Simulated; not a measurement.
BN: how the k-point mesh moves the results

These are results of DFT PBE, scalar-relativistic, plane waves, PAW, not measurements.

```yaml
crystal:
  lattice:
    - [0.00000, 3.49532, 2.16609]
    - [1.25163, 0.00000, 2.16609]
    - [1.25163, 3.49532, 0.00000]
  atoms:
    - { symbol: B, position: [0.00005, 0.00005, 0.99995] }
    - { symbol: N, position: [0.66665, 0.66665, 0.33335] }
```

```json
{
  "plane-wave cutoff": "420 eV",
  "occupation rule": "Gaussian smearing, 0.02 eV",
  "spin treatment": "unpolarised"
}
```

The atoms stay fixed while the k-point mesh is varied. ΔE is the energy extrapolated to zero smearing, less that of the reference run (18×18×18). The cell isn't necessarily relaxed at this level. The meshes are Γ-centred. Pressure is positive in compression.

Times are rough; the reference took 30 s on 1 thread of Intel(R) Xeon(R) Platinum 8175M CPU @ 2.50GHz (Skylake/Cascade Lake), on a shared host, peak memory 0.53 GiB.

Task: Tried: 1×1×1, 4×4×4, 6×6×6, 8×8×8, 10×10×10, 12×12×12, 14×14×14, 16×16×16, 18×18×18. From which k-point mesh on does the energy per atom stay within 100, 10 and 1 meV of the reference?

Result: 4×4×4 for 100 meV, 4×4×4 for 10 meV, 6×6×6 for 1 meV. The reference itself isn't shown to be converged. At 4×4×4, where the energy is within 10 meV, force components already agree to within 0.002 eV/Å, where the largest force is 0.010 eV/Å.

```
    mesh  ΔE (meV/atom) P (GPa) largest change of a force component (eV/Å) gap on mesh (eV) irreducible points wall time (s)
   1×1×1           3852    38.22                                       0.008             4.982                   1           0.69
   4×4×4           8.35     3.14                                       0.002             4.378                  18            1.1
   6×6×6           0.15     3.22                                       0.001             3.853                  46            1.9
   8×8×8           0.02     3.24                                       0.000             3.830                  95            2.8
10×10×10          -0.01     3.24                                       0.000             3.909                 171            4.5
12×12×12           0.00     3.23                                       0.000             3.853                 280            9.9
14×14×14           0.00     3.23                                       0.000             3.786                 428             15
16×16×16           0.00     3.24                                       0.000             3.830                 621             15
18×18×18           0.00     3.24                                       0.000             3.833                 865             30
```

This form isn't the usual stable structure of the compound.